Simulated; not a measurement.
# Trends among crystals of one structure type (R-3m)

All 4 crystals share space group R-3m (No. 166) and the same kinds of sites, 4 atoms in the primitive cell. They are database entries and needn't be the stable phases. The set is a selection: crystals with gaps under 0.25 eV or edges off the refined points were left out. Cells are relaxed by PAW under the functional.

Quantity: Kohn-Sham band edges (the gap between refined extrema, the direct gap on the fine mesh). Level: PBEsol, all-electron LAPW, scalar-relativistic.

```csv
crystal,cell (conventional),fine k mesh,smearing (eV),gap (eV),least direct gap (eV),electron conductivity mass (mₑ),ε∞ without local fields (PAW)
NaYS₂,"a = 3.935, c = 19.769 Å",10×10×10,none,2.14,2.97,0.523,6.12
KLuS₂,"a = 3.910, c = 21.697 Å",10×10×10,none,2.11,2.98,0.490,5.91
RbLaS₂,"a = 4.267, c = 22.625 Å",10×10×10,none,2.52,2.71,0.647,5.50
RbLuS₂,"a = 3.935, c = 22.618 Å",10×10×10,none,?,?,?,?
```

Problem. What did the calculation give for RbLuS₂?

Solution. gap = 2.08 eV, least direct gap = 2.92 eV, electron conductivity mass = 0.477 mₑ, ε∞ without local fields (PAW) = 5.90.

Keep in mind: no spin-orbit coupling on heavy atoms; semilocal gaps are low, and light masses and ε∞ follow the gap.

Cost: 12 timed runs behind this (inputs of 4 atoms) took 9.2 s to 2.7 min of wall time each (median 88 s), on 2 threads of various Arm Neoverse and Intel Xeon processors. Launch command: `dft run input.yaml --threads 2 --pin off --max-ram 6144MiB --backend cpu --events-out ev --progress --plain --runs-dir out`. The hosts were shared, and the program was a development build.
